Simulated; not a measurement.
**LDA, PBE, PBEsol and r²SCAN on YP**

```
Y P
1.0
     0.00000    2.83100    2.83100
     2.83100    0.00000    2.83100
     2.83100    2.83100    0.00000
Y P
1 1
Direct
  0.50000 0.50000 0.50000
  0.00000 0.00000 0.00000
```

Atoms are numbered in the order listed.

Conventional cell: a = 5.662 Å, b = 5.662 Å, c = 5.662 Å, α = 90.00°, β = 90.00°, γ = 90.00°. Y (atom 1) is surrounded by 6 P at 2.83 Å. P (atom 2) is surrounded by 6 Y at 2.83 Å.

The cell is COD entry 1537922, as deposited and not checked against the literature; nothing was relaxed.

One fixed cell is solved with several functionals by all-electron LAPW, scalar-relativistically. A positive pressure means that the functional wants a larger cell.

Settings: a Γ-centred 10×10×10 k mesh, Fermi–Dirac smearing of 0.05 eV, basis error target 1 meV/atom, no spin polarisation.

Problem. One of the runs gave P (GPa) = -2.67, lowest level at Γ above −25 eV, from the valence-band top or, without a gap, the Fermi level (eV) = -21.87. Which setting was it?
A. PBE
B. PBEsol
C. LDA
D. r²SCAN

Solution. B. The full set:
```json
{"setting": "PBE", "P (GPa)": "0.38", "lowest level at Γ above −25 eV, from the valence-band top or, without a gap, the Fermi level (eV)": "-21.96"}
{"setting": "LDA", "P (GPa)": "-4.76", "lowest level at Γ above −25 eV, from the valence-band top or, without a gap, the Fermi level (eV)": "-21.87"}
{"setting": "PBEsol", "P (GPa)": "-2.67", "lowest level at Γ above −25 eV, from the valence-band top or, without a gap, the Fermi level (eV)": "-21.87"}
{"setting": "r²SCAN", "P (GPa)": "0.97", "lowest level at Γ above −25 eV, from the valence-band top or, without a gap, the Fermi level (eV)": "-22.81"}
```

Run times: 4 timed runs behind this (inputs of 2 atoms) needed 8.9 to 12 s of wall time each, on one thread of Arm Neoverse V1 (where recorded). Launch command: `dft run input.yaml --threads 1 --pin off --max-ram 2048MiB --backend cpu --events-out ev --progress --plain --runs-dir out`. Some hosts were shared, so the times are rough. The program was a development build.
